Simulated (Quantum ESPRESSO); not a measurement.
Runs of Quantum ESPRESSO 7.5 on MnPt3. The structure is cubic, space group Pm-3m (No. 221). The conventional cell has a = 3.900 Å, b = 3.900 Å, c = 3.900 Å, α = 90.00°, β = 90.00°, γ = 90.00°. Pt (site symmetry 4/mmm) is surrounded by 8 Pt at 2.76 Å and 4 Mn at 2.76 Å. Around Mn (site symmetry m-3m) lie 12 Pt at 2.76 Å. 

| task | level | k mesh | smearing | ASE optimiser | dispersion computed by | rVV10 parameter b | mesh quality | gap on the mesh (eV) | pressure (GPa) | moment (μB) | relaxed volume (Å³/atom) |
| --- | --- | --- | --- | --- | --- | --- | --- | --- | --- | --- | --- |
| relaxation of cell and atoms | PBEsol | 3 × 3 × 3 | fermi-dirac 0.05 eV | BFGS | - | - | coarse | none | 0.0 | 4.39 | 14.44 |
| relaxation of cell and atoms | PBEsol+D4 | 3 × 3 × 3 | fermi-dirac 0.05 eV | LBFGS | dftd4 4.3.1 through ASE | - | coarse | none | 0.0 | 4.39 | 14.23 |
| relaxation of cell and atoms | PBEsol+D3 | 3 × 3 × 3 | fermi-dirac 0.05 eV | BFGS | - | - | coarse | none | 0.0 | 4.39 | (b) |
| relaxation of cell and atoms | PBEsol+rVV10 | 3 × 3 × 3 | fermi-dirac 0.05 eV | BFGS | - | 6.3 | coarse | none | -0.1 | 4.39 | (a) |
| phonons | PBEsol | 7 × 7 × 7 | cold 0.272 eV | - | - | - | not flagged | none | -0.1 | 4.20 | - |

Alike in all rows: potentials or basis GBRV 1.5 PBEsol; spin collinear, ferromagnetic start; cell relaxed; cutoff (eV) 612.

Q: Estimate the missing entries.

A: (a) 14.11; (b) 14.19.

Caveats: some runs use coarse meshes; pairwise dispersion overbinds metals, which lowers pressure and volume (some runs); rVV10's parameter b was fitted to another functional (some runs); the mesh is thin for the phonons of a metal (some runs).

A k mesh can miss the band edges, and the runs leave out spin-orbit coupling on Pt.

A gap of «none» marks a metal or a gap under the smearing width.

Not every run made on this cell is shown here.

Cost: 5 timed runs behind this needed 61 s to 12 min of wall time each (median 64 s), on 2 to 4 MPI ranks of Arm Neoverse V2. Of these: PBEsol cell relaxation (4 atoms), 61 s on 2 MPI ranks; PBEsol+D3 cell relaxation (4 atoms), 63 s on 2 MPI ranks; PBEsol+D4 cell relaxation (4 atoms), 64 s on 2 MPI ranks; PBEsol phonon run, 12 min on 4 MPI ranks. Each time covers all that its run computed. The hosts were shared with other jobs, which can slow a run.
